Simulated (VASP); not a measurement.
# Si (P1) in VASP: tuning ranks NCORE KPAR, part 2 of 2

VASP 6.6.1.

### 8 With ranks NCORE KPAR ranks=64 NCORE=8 KPAR=1

INCAR reads:

```
PREC = Accurate
ENCUT = 400
EDIFF = 1E-5
ISMEAR = 0
SIGMA = 0.05
LREAL = Auto
LASPH = True
NELM = 60
ALGO = Fast
ISIF = 2
LWAVE = False
LCHARG = False
GGA = PE
NBANDS = 166
NCORE = 8
KPAR = 1
```

KPOINTS reads:

```
regular mesh
0
Gamma
  1 1 1
```

POSCAR reads:

```
Si
1.0
   10.4821712596      0.0000000000      0.0000000000
   -5.2410856300      9.0778265976      0.0000000000
    0.0000000000      0.0000000000      9.8654175600
Si
64
Direct
    0.0023470000      0.0027150000      0.0010050000
   -0.0022340000      0.0029920000      0.2513570000
   -0.0005770000      0.0019200000      0.5011090000
    0.0008890000      0.0000940000      0.7516630000
   -0.0023770000      0.2494620000     -0.0014660000
    0.0017800000      0.2501310000      0.2491110000
   -0.0026630000      0.2491500000      0.5000250000
    0.0013500000      0.2542770000      0.7530610000
   -0.0108810000      0.4937570000     -0.0005310000
   -0.0008550000      0.5007060000      0.2506610000
    0.0042240000      0.4963250000      0.4988520000
    0.0069150000      0.5021370000      0.7520160000
   -0.0041940000      0.7445540000      0.0005090000
   -0.0017160000      0.7459440000      0.2479220000
   -0.0017670000      0.7468780000      0.4997010000
    0.0003320000      0.7501180000      0.7484600000
    0.2531720000      0.0029450000      0.0009760000
    0.2488670000      0.0024180000      0.2484750000
    0.2507450000     -0.0035420000      0.5027810000
    0.2478790000     -0.0041270000      0.7490450000
    0.2506060000      0.2509020000     -0.0029870000
    0.2471600000      0.2506600000      0.2485810000
    0.2519290000      0.2525100000      0.4949860000
    0.2527520000      0.2540470000      0.7490950000
    0.2489220000      0.5024860000      0.0007710000
    0.2519940000      0.4988590000      0.2454940000
    0.2489480000      0.4985270000      0.5023580000
    0.2478590000      0.4946100000      0.7463660000
    0.2536530000      0.7522460000     -0.0019470000
    0.2507330000      0.7514730000      0.2514240000
    0.2529320000      0.7508480000      0.4997120000
    0.2510040000      0.7534890000      0.7431550000
    0.4996580000      0.0001090000     -0.0043340000
    0.4998760000     -0.0021520000      0.2526230000
    0.5007460000      0.0022110000      0.5037060000
    0.4996490000     -0.0028940000      0.7453950000
    0.5048340000      0.2496320000     -0.0020940000
    0.5000970000      0.2493670000      0.2525910000
    0.5001200000      0.2500450000      0.4978270000
    0.4996360000      0.2465830000      0.7520250000
    0.5018420000      0.4949610000     -0.0075000000
    0.5059760000      0.5084200000      0.2469560000
    0.4973940000      0.5019460000      0.4974430000
    0.4979770000      0.4988500000      0.7516180000
    0.4992990000      0.7509180000     -0.0005370000
    0.4970540000      0.7489430000      0.2471100000
    0.4981620000      0.7462860000      0.4966770000
    0.5040820000      0.7498240000      0.7498360000
    0.7507690000     -0.0013910000     -0.0006950000
    0.7516830000      0.0009330000      0.2464750000
    0.7514090000     -0.0019510000      0.4967890000
    0.7467780000     -0.0012910000      0.7549480000
    0.7469000000      0.2505290000     -0.0065010000
    0.7514820000      0.2529730000      0.2492800000
    0.7485810000      0.2507650000      0.5021290000
    0.7551590000      0.2565190000      0.7506360000
    0.7480960000      0.4995840000     -0.0002200000
    0.7502620000      0.4999010000      0.2505290000
    0.7465890000      0.5027420000      0.4982520000
    0.7476960000      0.5021080000      0.7540060000
    0.7516770000      0.7505330000     -0.0028350000
    0.7596730000      0.7529090000      0.2465350000
    0.7479120000      0.7502870000      0.4952720000
    0.7497240000      0.7484830000      0.7537290000
```

Launch:

```bash
cat potpaw_PBE.64/Si/POTCAR > POTCAR
mpirun -np 64 vasp_std > vasp.out
```

What came out:

```
Free energy            : -312.5473 eV
Pressure               : 5.8 GPa
Largest force          : 0.639 eV/Å
Band gap on the k mesh : 0.02 eV
```

### 9 With ranks NCORE KPAR ranks=64 NCORE=16 KPAR=1

INCAR: that of step 8 with these lines changed.

```diff
@@ -14,3 +14,3 @@
 NBANDS = 166
-NCORE = 8
+NCORE = 16
 KPAR = 1
```

KPOINTS is that of step 8.

POSCAR is that of step 8.

Potentials or basis: VASP PAW PBE potentials, release 64 (Si).

Launch:

```bash
cat potpaw_PBE.64/Si/POTCAR > POTCAR
mpirun -np 64 vasp_std > vasp.out
```

What came out:

- Free energy: -312.5473 eV
- Pressure: 5.8 GPa
- Largest force: 0.639 eV/Å
- Band gap on the k mesh: 0.02 eV

### 10 With ranks NCORE KPAR ranks=64 NCORE=1 KPAR=1 again 1

INCAR: that of step 9 with these lines changed.

```diff
@@ -14,3 +14,3 @@
 NBANDS = 166
-NCORE = 16
+NCORE = 1
 KPAR = 1
```

KPOINTS is that of step 9.

POSCAR is that of step 9.

Launch:

```bash
cat potpaw_PBE.64/Si/POTCAR > POTCAR
mpirun -np 64 vasp_std > vasp.out
```

What came out:

| Item | Value |
| --- | --- |
| Free energy | -312.5473 eV |
| Pressure | 5.8 GPa |
| Largest force | 0.639 eV/Å |
| Band gap on the k mesh | 0.02 eV |

### 11 With ranks NCORE KPAR ranks=64 NCORE=1 KPAR=1 again 2

INCAR is that of step 10.

KPOINTS is that of step 10.

POSCAR is that of step 10.

Launch:

```bash
cat potpaw_PBE.64/Si/POTCAR > POTCAR
mpirun -np 64 vasp_std > vasp.out
```

Results:

| Quantity | Value |
| --- | --- |
| Free energy | -312.5473 eV |
| Pressure | 5.8 GPa |
| Largest force | 0.639 eV/Å |
| Band gap on the k mesh | 0.02 eV |

### 12 With ranks NCORE KPAR ranks=64 NCORE=1 KPAR=1 NSIM=1

INCAR: that of step 11 with these lines changed.

```diff
@@ -16 +16,2 @@
 KPAR = 1
+NSIM = 1
```

KPOINTS is that of step 11.

POSCAR is that of step 11.

Potentials or basis: VASP PAW PBE potentials, release 64 (Si).

Launch:

```bash
cat potpaw_PBE.64/Si/POTCAR > POTCAR
mpirun -np 64 vasp_std > vasp.out
```

Results:

```
Free energy            : -312.5473 eV
Pressure               : 5.8 GPa
Largest force          : 0.639 eV/Å
Band gap on the k mesh : 0.02 eV
```

### 13 With ranks NCORE KPAR ranks=64 NCORE=1 KPAR=1 NSIM=8

INCAR: that of step 12 with these lines changed.

```diff
@@ -16,2 +16,2 @@
 KPAR = 1
-NSIM = 1
+NSIM = 8
```

KPOINTS is that of step 12.

POSCAR is that of step 12.

Launch:

```bash
cat potpaw_PBE.64/Si/POTCAR > POTCAR
mpirun -np 64 vasp_std > vasp.out
```

Results:

```yaml
Free_energy: -312.5473 eV
Pressure: 5.8 GPa
Largest_force: 0.639 eV/Å
Band_gap_on_the_k_mesh: 0.02 eV
```

### 14 With ranks NCORE KPAR ranks=64 NCORE=1 KPAR=1 NSIM=16

INCAR: that of step 13 with these lines changed.

```diff
@@ -16,2 +16,2 @@
 KPAR = 1
-NSIM = 8
+NSIM = 16
```

KPOINTS is that of step 13.

POSCAR is that of step 13.

Launch:

```bash
cat potpaw_PBE.64/Si/POTCAR > POTCAR
mpirun -np 64 vasp_std > vasp.out
```

What came out:

```yaml
Free_energy: -312.5473 eV
Pressure: 5.8 GPa
Largest_force: 0.639 eV/Å
Band_gap_on_the_k_mesh: 0.02 eV
```

### 15 With ranks NCORE KPAR ranks=64 NCORE=1 KPAR=1 LREAL=False

INCAR: that of step 14 with these lines changed.

```diff
@@ -5,3 +5,3 @@
 SIGMA = 0.05
-LREAL = Auto
+LREAL = False
 LASPH = True
@@ -16,2 +16 @@
 KPAR = 1
-NSIM = 16
```

KPOINTS is that of step 14.

POSCAR is that of step 14.

Potentials or basis: VASP PAW PBE potentials, release 64 (Si).

Launch:

```bash
cat potpaw_PBE.64/Si/POTCAR > POTCAR
mpirun -np 64 vasp_std > vasp.out
```

What came out:

| Property | Result |
| --- | --- |
| Free energy | -312.5161 eV |
| Pressure | 5.8 GPa |
| Largest force | 0.639 eV/Å |
| Band gap on the k mesh | 0.02 eV |

### 16 With ranks NCORE KPAR ranks=64 NCORE=1 KPAR=1 ALGO=Normal

INCAR: that of step 15 with these lines changed.

```diff
@@ -5,6 +5,6 @@
 SIGMA = 0.05
-LREAL = False
+LREAL = Auto
 LASPH = True
 NELM = 60
-ALGO = Fast
+ALGO = Normal
 ISIF = 2
```

KPOINTS is that of step 15.

POSCAR is that of step 15.

Launch:

```bash
cat potpaw_PBE.64/Si/POTCAR > POTCAR
mpirun -np 64 vasp_std > vasp.out
```

What came out:

```
Free energy            : -312.5473 eV
Pressure               : 5.8 GPa
Largest force          : 0.639 eV/Å
Band gap on the k mesh : 0.02 eV
```

### 17 With ranks NCORE KPAR ranks=64 NCORE=1 KPAR=1 vasp_gam

INCAR: that of step 16 with these lines changed.

```diff
@@ -8,3 +8,3 @@
 NELM = 60
-ALGO = Normal
+ALGO = Fast
 ISIF = 2
```

KPOINTS is that of step 16.

POSCAR is that of step 16.

Launch:

```bash
cat potpaw_PBE.64/Si/POTCAR > POTCAR
mpirun -np 64 vasp_gam > vasp.out
```

What came out:

| Item | Value |
| --- | --- |
| Free energy | -312.5473 eV |
| Pressure | 5.8 GPa |
| Largest force | 0.639 eV/Å |
| Band gap on the k mesh | 0.02 eV |

### 18 Summary

```
                   ranks NCORE KPAR  energy less the last converged row (meV/atom)  SCF cycles
             ranks=8 NCORE=1 KPAR=1                                           0.00          15
            ranks=16 NCORE=1 KPAR=1                                           0.00          14
            ranks=32 NCORE=1 KPAR=1                                           0.00          14
            ranks=64 NCORE=1 KPAR=1                                           0.00          14
            ranks=64 NCORE=2 KPAR=1                                           0.00          14
            ranks=64 NCORE=4 KPAR=1                                           0.00          14
            ranks=64 NCORE=8 KPAR=1                                           0.00          15
           ranks=64 NCORE=16 KPAR=1                                           0.00          15
    ranks=64 NCORE=1 KPAR=1 again 1                                           0.00          14
    ranks=64 NCORE=1 KPAR=1 again 2                                           0.00          14
     ranks=64 NCORE=1 KPAR=1 NSIM=1                                           0.00          14
     ranks=64 NCORE=1 KPAR=1 NSIM=8                                           0.00          14
    ranks=64 NCORE=1 KPAR=1 NSIM=16                                           0.00          14
ranks=64 NCORE=1 KPAR=1 LREAL=False                                           0.49          14
ranks=64 NCORE=1 KPAR=1 ALGO=Normal                                           0.00          15
   ranks=64 NCORE=1 KPAR=1 vasp_gam                                           0.00          14
```

Caveats: all runs use coarse meshes; an odd mesh through Γ misses points on the zone boundary, where band edges often lie.
